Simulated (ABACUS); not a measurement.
Write the native input for ABACUS 3.10.1 that does the following.

* Task: single point
* Functional: PBEsol
* Potentials or basis: PseudoDojo NC SR 0.4.1 PBEsol standard
* Cutoff: 1143 eV
* Density cutoff: 4572 eV
* Basis: plane waves
* k mesh: 8 × 8 × 8
* Occupations: fermi-dirac, width 0.05 eV
* Spin: no spin polarisation
* Radial cutoff of the potentials (pseudo_rcut): 7 bohr
* SCF threshold on the density: 1e-08
* Max SCF steps: 100
* Eigensolver: dav
* Mixing: broyden
* Mixing share: 0.7
* Symmetry key: 1
* Bands: 19

Crystal: SbAs.

```
Sb As
1.0
     2.03271    1.17359    3.71659
    -2.03271    1.17359    3.71659
     0.00000   -2.34718    3.71659
Sb As
1 1
Direct
  0.77321 0.74806 0.78539
  0.22505 0.23383 0.22833
```

The cell is a database's computed one.

The cell isn't the ideal one: atoms moved at random, drawn with an rms of 0.05 Å.

These files were run (other wordings do the same):

INPUT

```
INPUT_PARAMETERS
suffix              SbAs
calculation         scf
basis_type          pw
pseudo_dir          ./
symmetry            1
dft_functional      pbesol
ecutwfc             84
pseudo_rcut         7
nspin               1
nbands              19
ks_solver           dav
smearing_method     fd
smearing_sigma      0.00367493
scf_thr             1e-08
scf_nmax            100
mixing_type         broyden
mixing_beta         0.7
cal_force           1
cal_stress          1
out_chg             1
out_pot             2
out_elf             1
```

STRU

```
ATOMIC_SPECIES
Sb 121.7600 Sb.upf
As 74.9216 As.upf

LATTICE_CONSTANT
1.8897261246

LATTICE_VECTORS
2.0327141219 1.1735880455 3.7165943000
-2.0327141219 1.1735880455 3.7165943000
0.0000000000 -2.3471760909 3.7165943000

ATOMIC_POSITIONS
Direct

Sb
0.0
1
0.7732060000 0.7480550000 0.7853920000 1 1 1

As
0.0
1
0.2250540000 0.2338250000 0.2283290000 1 1 1
```

KPT

```
K_POINTS
0
Gamma
8 8 8 0 0 0
```

Potentials or basis: PseudoDojo NC SR 0.4.1 PBEsol standard, plane waves.

Launch:

```bash
$ OMP_NUM_THREADS=1 mpirun -np 4 abacus > log
```

Results of the run:

```json
{
 "Pressure": "-1.9 GPa",
 "Largest force": "0.342 eV/Å",
 "Band gap on the k mesh": "none (metal or under the smearing width)"
}
```

It took 3.7 min on 4 MPI ranks on AMD EPYC 7R43 64-Core Processor (Zen 3), with other jobs on the host, peak memory 0.64 GiB a rank.
